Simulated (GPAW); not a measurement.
Crystal: ScF3.

```
Sc F
1.0
     4.01245    0.00000    0.00000
     0.00000    4.01245    0.00000
     0.00000    0.00000    4.01245
Sc F
1 3
Cartesian
  0.0000 0.0000 0.0000
  0.0000 0.0000 2.0062
  0.0000 2.0062 0.0000
  2.0062 0.0000 0.0000
```

```yaml
Program: GPAW 26.7.0
Task: relaxation of cell and atoms
Functional: revPBE
Dispersion: D3(BJ)
Potentials_or_basis: the program's PAW data sets (release 1.2.1) made for this functional
Cutoff: 800 eV
Basis: pw
k_mesh: 7 × 7 × 7
Occupations: fermi-dirac, width 0.05 eV
Spin: no spin polarisation
```

At the start: pressure 2.8 GPa; volume 16.15 Å³/atom.

**Question.** How do energy, volume and symmetry change on relaxing?

**Answer.** Over 3 steps the energy falls by 7.8 meV/atom and the volume is 16.59 Å³/atom (+2.7 %); space group Pm-3m (No. 221, to 0.05 Å).

The path:
```tsv
step	energy change (eV)	largest force (eV/Å)	pressure (GPa)	volume (Å³)
1	0.0000	0.0000	2.76	64.60
2	-0.0049	0.0000	2.44	64.79
3	-0.0312	0.0000	0.08	66.37
```

Final structure:
```
CELL_PARAMETERS angstrom
4.04871 0.00000 0.00000
0.00000 4.04871 0.00000
0.00000 0.00000 4.04871
ATOMIC_POSITIONS crystal
Sc 0.00000 0.00000 0.00000
F 0.00000 0.00000 0.50000
F 0.00000 0.50000 0.00000
F 0.50000 0.00000 0.00000
```

Caveat: the real-space grid changes only in steps as the cell moves.

Run time: the revPBE+D3(BJ) cell relaxation behind this (4 atoms in its input) needed 92 s on one thread of Arm Neoverse V2. The host was shared with other jobs.
